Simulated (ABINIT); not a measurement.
Here is an ABINIT 10.8.3 (patched build) calculation.

run.abi

```
# Datasets: one volume each
ndtset 7
getwfk -1
scalecart1 3*0.9795861087
scalecart2 3*0.9864848297
scalecart3 3*0.9932883884
scalecart4 3*1.0000000000
scalecart5 3*1.0066227096
scalecart6 3*1.0131594038
scalecart7 3*1.0196128224

# Pseudopotentials
pp_dirpath "./"
pseudos "Au.LDA_PW-JTH.xml, In.LDA_PW-JTH_sp.xml"

# Structure
acell 3*1.0 Angstrom
rprim
     0.0000000000     3.2510000000     3.2510000000
     3.2510000000     0.0000000000     3.2510000000
     3.2510000000     3.2510000000     0.0000000000
ntypat 2
znucl 79 49
natom 3
typat 1 2 2
xred
     0.0000000000     0.0000000000     0.0000000000
     0.7500000000     0.7500000000     0.7500000000
     0.2500000000     0.2500000000     0.2500000000

# Plane-wave basis
ecut 25.0
pawecutdg 47.0
pawovlp 30

# k points
kptopt 1
ngkpt 7 7 7
nshiftk 1
shiftk 0.0 0.0 0.0

# Exchange and correlation
ixc 7

# Bands and occupations
nband 13
occopt 3
tsmear 0.00183747

# SCF cycle
nstep 100
tolvrs 1.0e-9

# Output
iomode 3
prtwf 1
prtden 0
prteig 0
prtebands 0
enunit 1
```

Potentials or basis: JTH PAW LDA v2.0 sp.

Launch:

```console
$ abinit run.abi > log 2>&1
```

**Question.** What does it give for the pressure derivative of the bulk modulus?

**Answer.** 5.6 (rough: it moves with the points fitted).

**Question.** Estimate the equilibrium volume.

**Answer.** 22.84 Å³/atom.

**Question.** Predict the bulk modulus.

**Answer.** 72 GPa.

Energy against volume, from the lowest point:
| volume (Å³/atom) | energy (meV/atom) |
| --- | --- |
| 21.532 | 19.10 |
| 21.990 | 7.54 |
| 22.448 | 1.48 |
| 22.907 | 0.00 |
| 23.365 | 2.41 |
| 23.823 | 8.39 |
| 24.281 | 17.66 |

Caveat: pressures at fixed basis lie under the slope of the energies; this set keeps more shells in the core, which shifts pressures and gaps; the atomic spheres overlap. Spin-orbit coupling is left out, which matters for the levels of Au.

Cost: the LDA equation of state behind this (3 atoms in its input) took 5.4 min of wall time on one thread of Arm Neoverse V1. The host was shared, so the time is rough.
